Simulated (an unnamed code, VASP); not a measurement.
Ni3Ge in VASP and in the unnamed code

The input INCAR:

```
SYSTEM = Ni3Ge
PREC = Accurate
ENCUT = 520
EDIFF = 1E-7
ISMEAR = 0
SIGMA = 0.1
LREAL = .FALSE.
LASPH = .TRUE.
NELM = 100
ALGO = Fast
ISIF = 2
LWAVE = .FALSE.
LCHARG = .FALSE.
GGA = PS
NBANDS = 30
```

Contents of KPOINTS:

```
regular mesh
0
G
  6 6 6
  0 0 0
```

File POSCAR:

```
Ni3Ge
1.0
    3.4921308755      0.0330371922      0.0133476459
    0.0330371922      3.5189143404     -0.0344976617
    0.0133476459     -0.0344976617      3.5199447481
Ni Ge
3 1
Direct
    0.4739496166      0.0232595574      0.5124385135
   -0.0224428142      0.4625648026      0.4958186937
    0.4663278887      0.5002115001     -0.0363427871
   -0.0032233850      0.0275891387     -0.0046931609
```

Input for the unnamed code:

```yaml
crystal:
  lattice:
    - [3.4921308755, 0.0330371922, 0.0133476459]
    - [0.0330371922, 3.5189143404, -0.0344976617]
    - [0.0133476459, -0.0344976617, 3.5199447481]
  atoms:
    - { symbol: Ni, position: [0.4739496166, 0.0232595574, 0.5124385135] }
    - { symbol: Ni, position: [-0.0224428142, 0.4625648026, 0.4958186937] }
    - { symbol: Ni, position: [0.4663278887, 0.5002115001, -0.0363427871] }
    - { symbol: Ge, position: [-0.003223385, 0.0275891387, -0.0046931609] }
basis:
  ecutwfc: 420
kpoints:
  mp_grid: { grid: [6, 6, 6] }
hamiltonian:
  xc: pbesol
scf:
  occupations: { method: gaussian, width: 0.1 }
output:
  forces: true
  stress: true
  eigenvalues: true
```

Change from the starting cell: kmesh displaced: [6, 6, 6] Gamma-centred.

Alike in both runs: task single point; functional PBEsol; k mesh 6 × 6 × 6; occupations gaussian, width 0.1 eV; no spin polarisation.

```csv
,VASP,unnamed code
version,VASP 6.6.1,unnamed code
potentials or method,"VASP PAW PBE potentials, release 64 (Ni, Ge_d)","scalar-relativistic, plane waves, PAW"
plane-wave cutoff (eV),520,420
valence electrons in the cell,44,68
```

```csv
,VASP,unnamed code,unnamed code less VASP
gap on the k mesh at the Fermi level (eV),none,none,-
pressure (GPa),9.6,9.4,-0.21
largest component of the traceless stress (GPa),3.96,3.98,+0.022
rms of the force components (eV/Å),1.239,1.242,+0.0029
```

Atom by atom the forces differ by 0.009 eV/Å (rms over components). A gap of «none» marks a metal or a gap that the smearing closes. The two sets of potentials don't hold the same shells in valence.

Caveats: the PAW data sets were made with another functional, which shifts forces and pressure a little (VASP). Spin polarisation is off, so any magnetic state and its effect on volume and gap are missing.

Time and hardware:

- unnamed code: 34 s of wall time on 1 thread of an Intel Xeon at 2.5 GHz (Skylake/Cascade Lake), started by `dft run input.yaml --threads 1 --pin off --max-ram 2560MiB --backend cpu --events-out ev --progress --plain --runs-dir out`.

Each time is that of a single run on a host shared with other jobs, which can slow it. A run may also have computed things that aren't shown. The unnamed code was a development build. These times show the scale of the cost.
